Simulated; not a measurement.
## SnSe2 under changes of volume

One of the cells (25.726 Å³/atom); the others are scaled copies at fixed shape and fractional positions:

```xyz
3
Lattice="3.8110 0.0000 0.0000 -1.9055 3.3004 0.0000 0.0000 0.0000 6.1360" Properties=species:S:1:pos:R:3 pbc="T T T"
Sn    0.0000    0.0000    0.0000
Se    1.9055    1.1001    4.6081
Se    0.0000    2.2003    1.5279
```

```yaml
Program: an electronic-structure code
Functional: r2SCAN
Potentials_or_basis: all-electron LAPW, scalar-relativistic
Cutoff: 239 eV (chosen from the basis error)
Basis_error_allowed: 0.002 eV/atom
k_mesh: 8 × 8 × 5
Occupations: fermi-dirac, width 0.05 eV
Spin: no spin polarisation
```

| volume (Å³/atom) | energy over the lowest point (meV/atom) | pressure (GPa) | gap on the mesh (eV) | largest force (eV/Å) |
| --- | --- | --- | --- | --- |
| 24.182 | 74.13 | 9.4 | 1.20 | 1.199 |
| 24.697 | 47.41 | 7.3 | 1.16 | 0.953 |
| 25.212 | 27.28 | 5.3 | 1.13 | 0.726 |
| 25.726 | 13.07 | 3.6 | 1.10 | 0.517 |
| 26.241 | ? | ? | ? | ? |
| 26.755 | 0.00 | 0.6 | 1.03 | 0.146 |
| 27.270 | 0.09 | -0.6 | 1.00 | 0.019 |

**Question.** What does the run at 26.241 Å³/atom give?

**Answer.** Energy over the lowest point 4.16 meV/atom; pressure 2.0 GPa; gap on the mesh 1.07 eV; largest force 0.324 eV/Å.

Worked out: A Birch-Murnaghan fit of order 3 (a polynomial in V^(-2/3)) to the other rows has its minimum at 27.00 Å³/atom with B0 = V·E''(V) = 66 GPa and B' = 4.6 at fixed shape and positions, which overstates the stiffness. It gives 4.15 meV/atom at 26.241 Å³/atom, against the run's 4.16, and -dE/dV = 2.0 GPa, against 2.0. A straight line through the other rows of the gap, of slope -1.65 eV per unit of ln V, gives 1.06 eV, against the run's 1.07.

Energies are extrapolated to zero smearing.

Caveats: spin-orbit coupling is left out, which moves the levels of the heavy elements; an odd mesh through Γ misses points on the zone boundary, where band edges often lie; forces of over 1 eV/Å show positions far from the minimum, so gaps and moduli don't describe the material at rest (some runs).

Run times: 7 timed runs behind this (r2SCAN single point; inputs of 3 atoms) needed 7.8 to 8.7 s of wall time each (median 8.2 s), on 2 threads of Intel Xeon 6975P-C (Granite Rapids). Launch command: `dft run input.yaml --threads 2 --pin off --max-ram 8192MiB --backend cpu --events-out ev --progress --plain --runs-dir out`. The hosts were shared, and the program was a development build.
